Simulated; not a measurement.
Computed with DFT PBE, scalar-relativistic, plane waves, PAW. All cells share a 420 eV cutoff and Γ-centred k meshes spaced at most about 0.3 Å⁻¹ (2π included). No spin polarisation.

All energies are static (0 K, no zero-point motion).

Question: Which of these relaxed structures of InGa₂N₃ is the lowest in energy?
A.

```
CELL_PARAMETERS angstrom
3.33365 0.00000 0.00000
-1.66682 2.88703 0.00000
0.00000 0.00000 16.40002
ATOMIC_POSITIONS crystal
In 0.66667 0.33333 0.83363
In 0.33333 0.66667 0.33363
Ga 0.66667 0.33333 0.16249
Ga 0.66667 0.33333 0.50507
Ga 0.33333 0.66667 0.66249
Ga 0.33333 0.66667 0.00507
N 0.66667 0.33333 0.28111
N 0.66667 0.33333 0.62513
N 0.66667 0.33333 0.96757
N 0.33333 0.66667 0.12513
N 0.33333 0.66667 0.46757
N 0.33333 0.66667 0.78111
```

B.

```
CELL_PARAMETERS angstrom
5.01048 -2.89020 0.00000
5.01048 2.89020 0.00000
0.00000 0.00000 5.39806
ATOMIC_POSITIONS crystal
In 0.32537 0.67463 0.98979
In 0.67463 0.32537 0.48979
Ga 0.00702 0.33381 0.99259
Ga 0.66619 0.99298 0.99259
Ga 0.99298 0.66619 0.49259
Ga 0.33381 0.00702 0.49259
N 0.02640 0.33371 0.35902
N 0.66629 0.97360 0.35902
N 0.97360 0.66629 0.85902
N 0.33371 0.02640 0.85902
N 0.30777 0.69223 0.39498
N 0.69223 0.30777 0.89498
```

Answer: B. The other, A, lies 55 meV/atom higher. Forms: B Cmc2_1; A P6_3mc. Counting N atoms around Ga and In (those within 1.25 times the shortest such distance or 1.15 times the sum of covalent radii, 1.27 where that leaves under three): B has In 4, Ga 4; A has In 4, Ga 4. Origin: A, invented; B, reached from a Materials Project cell. Shaken at random and relaxed again, B came back.

Cells without such a test can be saddle points. Some structure types and database cells were kept out of the candidates from the start, so a known form may be missing.
